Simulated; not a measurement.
# CdSnF₆: input, output and frames of a trajectory

Method: DFT PBE+D3(BJ), scalar-relativistic, plane waves, PAW. The runs took a 420 eV cutoff, a shifted (0.5, 0.5, 0.5 steps) 2×2×2 mesh and Fermi–Dirac smearing (0.16 eV). The mesh is coarse. No spin polarisation.

16 atoms, starting at 1.06 times the perfect crystal's volume (space group R-3, the cell as given, not relaxed at this level); Langevin thermostat and barostat at 1800 K (friction 0.05 fs⁻¹), target pressure 2 GPa; 38 steps of 4 fs. The run is short and not equilibrated. The steps keep the starting cell's plane waves. The time step is on the long side.

The run converged.

Command:
```bash
dft run input.yaml --threads 4 --pin off --max-ram 5120MiB --backend cpu --events-out ev --progress --plain --runs-dir out
```

Input:
```yaml
crystal:
  lattice:
    - [-2.7376612189, -4.7417683251, 0.0]
    - [-2.7376612189, 1.5805894417, 4.9179291148]
    - [-5.4753224378, 3.1611788834, -4.9179291148]
  atoms:
    - { symbol: Cd, position: [0.5, 0.5, 0.0] }
    - { symbol: Cd, position: [0.0, 0.0, 0.5] }
    - { symbol: Sn, position: [0.5, 0.5, 0.5] }
    - { symbol: Sn, position: [0.0, 0.0, 0.0] }
    - { symbol: F, position: [0.895, 0.665, 0.914] }
    - { symbol: F, position: [0.395, 0.165, 0.414] }
    - { symbol: F, position: [0.306, 0.866, 0.115] }
    - { symbol: F, position: [0.806, 0.366, 0.615] }
    - { symbol: F, position: [0.299, 0.471, 0.72] }
    - { symbol: F, position: [0.799, 0.971, 0.22] }
    - { symbol: F, position: [0.105, 0.335, 0.086] }
    - { symbol: F, position: [0.605, 0.835, 0.586] }
    - { symbol: F, position: [0.694, 0.134, 0.885] }
    - { symbol: F, position: [0.194, 0.634, 0.385] }
    - { symbol: F, position: [0.701, 0.529, 0.28] }
    - { symbol: F, position: [0.201, 0.029, 0.78] }
basis:
  ecutwfc: 420
kpoints:
  mp_grid: { grid: [2, 2, 2], shift: [0.5, 0.5, 0.5] }
hamiltonian:
  xc: pbe
  dispersion: d3bj
scf:
  occupations: { method: fermi_dirac, width: 0.1551 }
  lower_state_search: "off"
  convergence: { dr2_threshold: 1.0e-07 }
output:
  forces: true
  stress: true
md:
  timestep: 4.0
  n_steps: 38
  ensemble: npt_langevin
  temperature: 1800.0
  initial_velocities: maxwell_boltzmann
  seed: 41734
  friction: 0.05
  pressure: 2.0
```

Output (its end):
```
...
--- Per-component energies (eV) ---
  E_band       = -1953.974681
  E_kinetic    = 3853.991198
  E_local      = -18242.272617  (includes V_loc(G=0)·N_el)
  E_nonlocal   = 897.382972
  E_hartree    = 8006.506154
  E_xc         = -2059.739018
  E_vxc        = -1842.792871  (∫ρ·V_xc dr)
  E_paw        = -18877.277373  (= ΣΔE_a)
  E_vpaw       = -2633.318823  (= ΣTr[D̂ρ^β])
  E_aug_tail   = 0.024744  (compensation charges beyond the density's cutoff)
  E_ewald      = -11838.239664
  E_disp       = -1.630233  (pairwise vdW)
  E_smearing   = -0.000048  (= −TS)
  E_closure    = 0.000000  (closes the sum)
  Σ components = -38261.253887   (vs F -38261.253887, Δ=0.00e0)
--- Forces (eV/Å), atoms counted from 1 ---
  atom   1  Cd    -0.33882756     0.81152192     0.62633340
  atom   2  Cd     1.77903866    -0.32283483     0.87394376
  atom   3  Sn     0.40012240    -5.85528911    -1.11871263
  atom   4  Sn     0.37902626     0.69156103    -1.55984139
  atom   5  F     -0.57796424    -0.05788049     1.03761870
  atom   6  F     -1.31157417    -0.08778664     0.25721081
  atom   7  F     -0.88660902    -1.04503037     0.16035981
  atom   8  F      0.69766305     0.63618492     0.81733981
  atom   9  F     -0.84484992     1.49099290    -1.97688031
  atom  10  F     -0.53204419    -0.62694402     0.85027379
  atom  11  F      0.02078932    -0.56182156    -1.18441799
  atom  12  F     -0.72975209    -0.49313404     0.29464862
  atom  13  F      0.84090655     1.01106275     0.67308331
  atom  14  F      1.44776575     2.82061259     2.58105592
  atom  15  F      0.03161101     1.82446883    -1.64697742
  atom  16  F     -0.37528326    -0.23568887    -0.68503065
  max |Σ_I F_I| component: 1.86e-5 eV/Å
--- Stress (GPa, compression-positive) ---
       -2.540045       0.913011       2.720488
        0.913012       0.910875       3.276914
        2.720487       3.276914       0.215925
  P = ⅓ Tr σ = -0.4711 GPa (-4.711 kbar)
--- MD trajectory: 38 steps, t = 0.0 → 152.0 fs ---
  final state: T = 1581.8 K   F+E_penalty+E_count = -38261.25262206 eV   E_kin = 3.271492 eV
  conserved energy: peak-to-peak 6.279e-2 eV (3.925e-3 eV/atom) over 152.0 fs
  cell: V = 256.6754 Å³ at the end; means of 39 rows, the approach among them: V = 255.3744 Å³, P_inst = -2.5179 GPa
  mean static stress (GPa): xx -4.7335  yy -4.6873  zz -2.7264  yz 0.8648  xz 0.8651  xy -0.3201
  the result is of one more SCF, on plane waves selected at the last cell: its energy does not rank with the rows'
```

Frames along the run (Å, eV/Å; dE is the potential energy from the first frame):

```xyz
16
Lattice="-2.738 -4.742 0.000 -2.738 1.581 4.918 -5.475 3.161 -4.918" Properties=species:S:1:pos:R:3:forces:R:3 pbc="T T T" time_fs=0.00 dE_eV=0.0000 T_K=1688
Cd   -2.738   -1.581    2.459    0.000    0.000    0.000
Cd   -2.738    1.581   -2.459    0.000    0.000    0.000
Sn   -5.475    0.000    0.000    0.000    0.000    0.000
Sn    0.000    0.000    0.000    0.000    0.000    0.000
F    -9.275   -0.303   -1.225   -0.742    1.009    0.637
F    -3.800   -0.303   -1.225   -0.742    1.009    0.637
F    -3.838    0.281    3.693    1.243    0.138    0.638
F    -6.576   -1.299   -1.225    1.243    0.138    0.638
F    -6.050    1.603   -1.225   -0.500   -1.144    0.637
F    -6.050   -1.558    3.693   -0.500   -1.144    0.637
F    -1.675    0.303    1.225    0.742   -1.009   -0.637
F    -7.151    0.303    1.225    0.742   -1.009   -0.637
F    -7.112   -0.281   -3.693   -1.243   -0.138   -0.638
F    -4.375    1.299    1.225   -1.243   -0.138   -0.638
F    -4.900   -1.603    1.225    0.500    1.144   -0.637
F    -4.900    1.558   -3.693    0.500    1.144   -0.637
16
Lattice="-2.739 -4.743 0.000 -2.739 1.581 4.920 -5.477 3.162 -4.920" Properties=species:S:1:pos:R:3:forces:R:3 pbc="T T T" time_fs=12.00 dE_eV=0.8565 T_K=1337
Cd   -2.692   -1.568    2.419    0.070    0.452    0.287
Cd   -2.728    1.566   -2.428    0.385   -0.029   -0.209
Sn   -5.420   -0.060    0.026   -0.630    2.185    0.647
Sn    0.028   -0.029    0.029   -4.389    0.171    1.138
F    -9.533   -0.278   -1.119    3.459   -0.230   -2.238
F    -3.857   -0.454   -1.212   -0.096    1.158    0.486
F    -3.839    0.224    3.659    1.232    0.038    0.983
F    -6.474   -1.217   -1.134   -0.145   -1.080   -0.606
F    -6.060    1.606   -1.179   -0.288   -1.155    0.557
F    -5.931   -1.693    3.543   -1.359   -0.703    1.159
F    -1.697    0.285    1.287    0.844   -0.973   -0.866
F    -7.175    0.383    1.194    0.746   -1.259   -0.581
F    -7.181   -0.328   -3.761   -0.574    0.841    0.449
F    -4.377    1.173    1.319   -1.020    0.269   -0.859
F    -5.041   -1.535    1.277    1.050   -0.085   -0.267
F    -4.951    1.619   -3.652    0.716    0.400   -0.079
16
Lattice="-2.738 -4.743 0.000 -2.738 1.581 4.919 -5.476 3.162 -4.919" Properties=species:S:1:pos:R:3:forces:R:3 pbc="T T T" time_fs=24.00 dE_eV=0.8645 T_K=1842
Cd   -2.681   -1.610    2.399   -0.384    0.649    0.466
Cd   -2.754    1.550   -2.397    0.633   -0.046   -0.134
Sn   -5.373   -0.083    0.049   -2.972    3.582    1.692
Sn    0.034   -0.033    0.049   -2.180   -0.408   -1.623
F    -9.583   -0.327   -1.275    1.852   -0.075   -0.526
F    -3.910   -0.441   -1.028    2.930    0.428   -1.949
F    -3.884    0.068    3.718    1.633    0.153    0.838
F    -6.348   -1.258   -1.198   -0.400   -1.309   -0.832
F    -6.006    1.547   -1.007   -0.270   -0.439   -0.123
F    -5.888   -1.753    3.547   -1.623   -0.456    0.858
F    -1.567    0.217    1.174   -0.696   -0.536    0.052
F    -7.099    0.308    1.120   -0.034   -0.961    0.061
F    -7.356   -0.185   -3.782    0.171    0.725    0.618
F    -4.329    1.092    1.435   -1.063    0.650   -0.855
F    -5.000   -1.491    1.228    1.236   -1.930    1.227
F    -5.009    1.662   -3.609    1.167   -0.026    0.232
16
Lattice="-2.738 -4.743 0.000 -2.738 1.581 4.919 -5.477 3.162 -4.919" Properties=species:S:1:pos:R:3:forces:R:3 pbc="T T T" time_fs=36.00 dE_eV=0.5238 T_K=1688
Cd   -2.656   -1.607    2.356   -0.675    1.192    1.037
Cd   -2.752    1.522   -2.355    0.225   -0.203    0.027
Sn   -5.380   -0.087    0.081   -1.208    2.165    0.425
Sn    0.028   -0.012    0.022    1.845   -1.561   -3.295
F    -9.532   -0.312   -1.425    0.086    0.516    1.121
F    -3.741   -0.349   -0.962    0.856    0.841   -0.910
F    -3.820   -0.023    3.910    1.461    0.404    0.007
F    -6.228   -1.338   -1.217   -0.171   -0.751   -0.512
F    -5.976    1.597   -0.925   -0.062   -0.771   -0.049
F    -6.037   -1.757    3.539   -1.114   -0.524    0.630
F    -1.419    0.115    1.131   -3.617    0.210    1.909
F    -7.213    0.297    0.990    0.518   -1.219    0.237
F    -7.501   -0.042   -3.738    0.503   -0.793   -0.543
F    -4.286    1.036    1.387   -0.918    0.586   -0.222
F    -4.847   -1.574    1.196    0.630   -0.793    0.551
F    -5.095    1.617   -3.538    1.641    0.702   -0.416
16
Lattice="-2.732 -4.732 0.000 -2.732 1.577 4.908 -5.464 3.155 -4.908" Properties=species:S:1:pos:R:3:forces:R:3 pbc="T T T" time_fs=48.00 dE_eV=1.2605 T_K=1297
Cd   -2.654   -1.635    2.287   -0.706    2.547    1.821
Cd   -2.702    1.496   -2.284   -0.595   -0.606   -0.005
Sn   -5.422   -0.093    0.136   -0.490    1.693   -2.165
Sn    0.076   -0.055   -0.037   -1.164   -1.317    0.075
F    -9.408   -0.357   -1.421   -0.499    0.733    1.175
F    -3.455   -0.323   -0.956   -1.429    1.156   -0.151
F    -3.839   -0.042    4.002    1.773    0.571   -0.252
F    -6.155   -1.434   -1.194    0.096    0.191    0.111
F    -5.989    1.671   -0.893    0.197   -1.492    0.434
F    -6.141   -1.702    3.482    0.103   -1.100    1.038
F    -1.508    0.017    1.160   -0.546    0.436   -0.120
F    -7.356    0.270    0.835    1.000   -1.333    0.405
F    -7.501   -0.014   -3.654    0.711   -3.056   -2.124
F    -4.320    0.924    1.363   -0.208    1.371    0.582
F    -4.680   -1.553    1.174    0.081   -1.075    0.446
F    -5.125    1.554   -3.368    1.679    1.280   -1.270
16
Lattice="-2.727 -4.724 0.000 -2.727 1.575 4.899 -5.455 3.149 -4.899" Properties=species:S:1:pos:R:3:forces:R:3 pbc="T T T" time_fs=60.00 dE_eV=1.5852 T_K=2383
Cd   -2.638   -1.701    2.254    0.187    1.475    1.426
Cd   -2.751    1.526   -2.219   -1.106   -0.552   -0.584
Sn   -5.408   -0.075    0.190   -2.080   -0.950   -3.978
Sn    0.064   -0.068   -0.060   -1.451   -1.986   -0.535
F    -9.247   -0.413   -1.373   -1.311    1.001    1.106
F    -3.307   -0.170   -0.918   -1.911    0.465   -0.141
F    -3.813   -0.116    4.006    1.764    0.867   -0.434
F    -6.154   -1.496   -1.038    0.337    0.482    0.030
F    -5.914    1.690   -0.833    0.247   -1.498    0.118
F    -6.291   -1.663    3.507    1.226   -1.137    1.066
F    -1.613    0.009    1.105    0.031    0.317   -0.113
F    -7.397    0.178    0.624    0.849   -0.961    1.046
F    -7.460   -0.108   -3.834    0.486   -1.403   -0.787
F    -4.431    0.901    1.336    1.875    3.346    3.053
F    -4.574   -1.534    1.322   -0.725   -0.436   -0.502
F    -5.153    1.601   -3.451    1.581    0.970   -0.771
16
Lattice="-2.729 -4.728 0.000 -2.729 1.576 4.903 -5.459 3.152 -4.903" Properties=species:S:1:pos:R:3:forces:R:3 pbc="T T T" time_fs=72.00 dE_eV=1.0412 T_K=2572
Cd   -2.595   -1.783    2.228   -0.043    0.924    0.399
Cd   -2.803    1.567   -2.226   -0.875   -0.480   -0.762
Sn   -5.419   -0.069    0.201    0.278    0.442   -0.265
Sn    0.047   -0.091   -0.164   -2.165   -0.586   -0.646
F    -9.188   -0.400   -1.236   -0.933    0.739   -0.104
F    -3.323   -0.109   -0.891   -2.065    0.387   -0.016
F    -3.704   -0.173    3.934    1.318    0.807   -0.718
F    -6.073   -1.497   -0.835   -0.639   -1.446   -1.834
F    -5.907    1.569   -0.755   -0.016    0.063   -1.288
F    -6.427   -1.555    3.671    1.534   -1.282    0.653
F    -1.664    0.036    1.028    0.037    0.027    0.094
F    -7.448    0.146    0.581    0.900   -0.885    1.422
F    -7.327   -0.221   -3.980    0.082    0.037    0.310
F    -4.637    1.128    1.414    0.714    1.539    1.780
F    -4.644   -1.600    1.295    0.134    0.290    0.173
F    -5.184    1.780   -3.605    1.739   -0.577    0.803
16
Lattice="-2.733 -4.735 0.000 -2.733 1.578 4.910 -5.467 3.156 -4.910" Properties=species:S:1:pos:R:3:forces:R:3 pbc="T T T" time_fs=80.00 dE_eV=0.9074 T_K=1759
Cd   -2.603   -1.801    2.205    0.125    0.407   -0.065
Cd   -2.840    1.584   -2.238   -0.410   -0.447   -0.561
Sn   -5.449   -0.067    0.200    1.771    1.941    1.895
Sn    0.027   -0.122   -0.236   -1.570    0.589    0.772
F    -9.161   -0.347   -1.175   -0.752    0.451   -0.644
F    -3.437   -0.101   -0.915   -1.702    0.366    0.312
F    -3.574   -0.253    3.864    0.978    0.890   -0.584
F    -6.006   -1.503   -0.817   -1.096   -2.284   -2.516
F    -5.865    1.521   -0.750   -0.322    1.061   -1.978
F    -6.410   -1.455    3.753    1.008   -1.740    0.325
F    -1.684    0.077    1.015    0.145   -0.242   -0.260
F    -7.426    0.136    0.576    0.612   -0.817    1.456
F    -7.168   -0.290   -4.035   -0.835    0.218    0.345
F    -4.746    1.348    1.458    0.069   -0.109    0.535
F    -4.724   -1.582    1.307    0.550    0.344    0.561
F    -5.177    1.892   -3.557    1.430   -0.629    0.407
16
Lattice="-2.736 -4.739 0.000 -2.736 1.580 4.915 -5.472 3.159 -4.915" Properties=species:S:1:pos:R:3:forces:R:3 pbc="T T T" time_fs=92.00 dE_eV=0.2704 T_K=1947
Cd   -2.595   -1.796    2.165    0.453   -0.066    0.145
Cd   -2.856    1.584   -2.268   -0.565    0.069   -0.704
Sn   -5.466   -0.091    0.254    0.660    2.308   -1.025
Sn   -0.010   -0.103   -0.266   -0.037    0.296    1.761
F    -9.200   -0.263   -1.181   -0.610    0.375   -0.771
F    -3.605    0.012   -0.940   -1.180   -0.352    0.940
F    -3.296   -0.324    3.743    0.215    1.052   -0.040
F    -6.003   -1.533   -0.980   -0.281    0.115   -0.464
F    -5.877    1.514   -0.750   -0.134    0.419   -1.314
F    -6.323   -1.448    3.766    0.609   -1.819    0.236
F    -1.663    0.107    0.973    0.252   -0.593   -0.439
F    -7.411    0.107    0.513    0.197   -0.851    1.589
F    -7.170   -0.241   -4.090   -0.930    0.360    0.408
F    -4.795    1.510    1.527    0.124   -1.237   -0.174
F    -4.794   -1.554    1.322    0.835   -0.303    0.889
F    -4.992    1.946   -3.442    0.391    0.224   -1.037
16
Lattice="-2.739 -4.745 0.000 -2.739 1.582 4.921 -5.479 3.163 -4.921" Properties=species:S:1:pos:R:3:forces:R:3 pbc="T T T" time_fs=104.00 dE_eV=0.0481 T_K=2279
Cd   -2.564   -1.783    2.159    0.390   -0.097    0.802
Cd   -2.941    1.528   -2.322   -0.239    0.779   -0.729
Sn   -5.448   -0.127    0.275   -2.911    3.747   -2.461
Sn   -0.041   -0.070   -0.268    2.769   -0.465    0.701
F    -9.191   -0.172   -1.178   -0.754    0.494   -0.440
F    -3.839    0.113   -0.916    0.224   -0.699    0.756
F    -3.186   -0.153    3.539   -0.267    0.532    0.235
F    -6.028   -1.531   -1.161    0.048    1.202    0.826
F    -5.933    1.610   -0.814   -0.364   -1.386    0.211
F    -6.172   -1.571    3.777   -0.782   -0.613   -1.004
F    -1.481    0.168    0.992   -1.474   -0.600    0.435
F    -7.510   -0.019    0.697    1.998   -0.665    0.830
F    -7.377   -0.034   -4.214    0.281    0.098    0.765
F    -4.840    1.485    1.611    0.241   -1.822   -0.702
F    -4.770   -1.602    1.234    0.978   -0.931    1.203
F    -4.867    1.957   -3.438   -0.138    0.428   -1.426
16
Lattice="-2.742 -4.749 0.000 -2.742 1.583 4.925 -5.484 3.166 -4.925" Properties=species:S:1:pos:R:3:forces:R:3 pbc="T T T" time_fs=116.00 dE_eV=0.6636 T_K=1559
Cd   -2.562   -1.836    2.167    0.040    0.196    1.445
Cd   -3.015    1.483   -2.374    0.019    1.958   -0.489
Sn   -5.458   -0.127    0.262   -3.444    3.779   -1.557
Sn   -0.045   -0.049   -0.256    4.798   -2.585   -0.584
F    -9.148   -0.145   -1.284   -0.811    0.733    0.238
F    -3.909    0.154   -0.979    0.296   -0.765    1.009
F    -3.099   -0.020    3.414   -0.435   -0.002    0.329
F    -6.070   -1.471   -1.142   -0.023    0.391    0.260
F    -6.073    1.553   -0.799   -0.168   -1.170    0.257
F    -6.135   -1.737    3.719   -2.091    1.360   -2.632
F    -1.222    0.198    1.154   -3.431   -0.303    1.554
F    -7.524   -0.046    0.926    1.976   -0.611    0.318
F    -7.553    0.086   -4.347    1.545    0.619    0.981
F    -4.832    1.442    1.731    0.279   -2.241   -1.430
F    -4.772   -1.611    1.165    1.194   -1.184    1.368
F    -4.808    2.034   -3.521    0.255   -0.174   -1.065
16
Lattice="-2.745 -4.755 0.000 -2.745 1.585 4.932 -5.491 3.170 -4.932" Properties=species:S:1:pos:R:3:forces:R:3 pbc="T T T" time_fs=128.00 dE_eV=-0.4845 T_K=2390
Cd   -2.550   -1.854    2.169   -0.179    0.506    1.690
Cd   -3.083    1.488   -2.418    1.409    0.666    0.010
Sn   -5.480   -0.103    0.275   -0.838    0.485    0.413
Sn   -0.075   -0.054   -0.234    3.118   -0.457   -0.690
F    -9.112   -0.069   -1.329   -0.977    0.551    0.781
F    -3.786    0.158   -0.929   -0.403   -0.638    1.090
F    -3.024    0.059    3.297   -0.507    0.277    1.136
F    -6.150   -1.368   -1.121    0.157   -0.184    0.136
F    -6.198    1.398   -0.813   -0.113   -0.138   -0.240
F    -6.237   -1.829    3.559   -1.226    0.224   -0.662
F    -1.216    0.125    1.351   -1.311   -0.665   -0.626
F    -7.420   -0.090    1.145    1.455   -0.462    0.036
F    -7.532    0.097   -4.342    0.823   -0.279   -0.317
F    -4.750    1.316    1.627   -0.545   -0.823   -0.820
F    -4.661   -1.660    1.325   -0.272    1.060   -0.734
F    -4.629    2.101   -3.644   -0.589   -0.123   -1.205
16
Lattice="-2.747 -4.757 0.000 -2.747 1.586 4.934 -5.493 3.172 -4.934" Properties=species:S:1:pos:R:3:forces:R:3 pbc="T T T" time_fs=140.00 dE_eV=-0.0609 T_K=1110
Cd   -2.532   -1.875    2.187   -0.321    0.711    1.324
Cd   -3.119    1.520   -2.435    2.490   -0.304    1.893
Sn   -5.463   -0.049    0.285   -0.531   -3.129   -1.706
Sn   -0.053   -0.039   -0.245    1.644    0.501   -0.496
F    -9.115    0.020   -1.308   -0.853    0.250    0.997
F    -3.547    0.110   -0.781   -1.084   -0.269    0.466
F    -2.954    0.186    3.171   -0.759    0.199    1.629
F    -6.261   -1.383   -1.203    0.685    0.634    1.033
F    -6.155    1.338   -0.954   -0.123   -0.061   -0.328
F    -6.321   -1.810    3.482   -0.602   -0.615    0.522
F    -1.351    0.060    1.399    0.862   -0.786   -1.982
F    -7.235   -0.035    1.289    0.657   -0.356   -0.194
F    -7.445    0.095   -4.346    0.261   -0.854   -0.474
F    -4.739    1.265    1.416    0.439    1.432    1.259
F    -4.664   -1.782    1.412   -0.402    1.818   -1.378
F    -4.507    1.930   -3.741   -2.364    0.829   -2.564
16
Lattice="-2.742 -4.750 0.000 -2.742 1.583 4.926 -5.485 3.167 -4.926" Properties=species:S:1:pos:R:3:forces:R:3 pbc="T T T" time_fs=152.00 dE_eV=0.0993 T_K=1582
Cd   -2.558   -1.864    2.187   -0.339    0.811    0.626
Cd   -3.139    1.569   -2.428    1.779   -0.323    0.874
Sn   -5.446   -0.021    0.197    0.400   -5.855   -1.119
Sn   -0.047   -0.031   -0.212    0.379    0.691   -1.560
F    -9.072    0.132   -1.316   -0.578   -0.058    1.038
F    -3.482    0.061   -0.788   -1.312   -0.088    0.257
F    -2.871    0.272    3.284   -0.887   -1.045    0.160
F    -6.320   -1.374   -1.235    0.698    0.636    0.817
F    -6.124    1.326   -0.913   -0.845    1.491   -1.977
F    -6.388   -1.846    3.436   -0.532   -0.627    0.850
F    -1.312   -0.063    1.387    0.021   -0.562   -1.185
F    -7.079   -0.018    1.286   -0.730   -0.493    0.295
F    -7.501   -0.032   -4.358    0.841    1.011    0.673
F    -4.788    1.245    1.327    1.448    2.821    2.581
F    -4.720   -1.798    1.455    0.032    1.824   -1.647
F    -4.577    1.905   -3.865   -0.375   -0.236   -0.685
```

Wall times with 16 atoms in the input: PBE+D3(BJ) single point, 2.7 s; PBE+D3(BJ) dynamics run, 1.7 min. They ran on 4 threads (processor not recorded). The times give a sense of scale, and aren't a controlled comparison. The program was a development build.
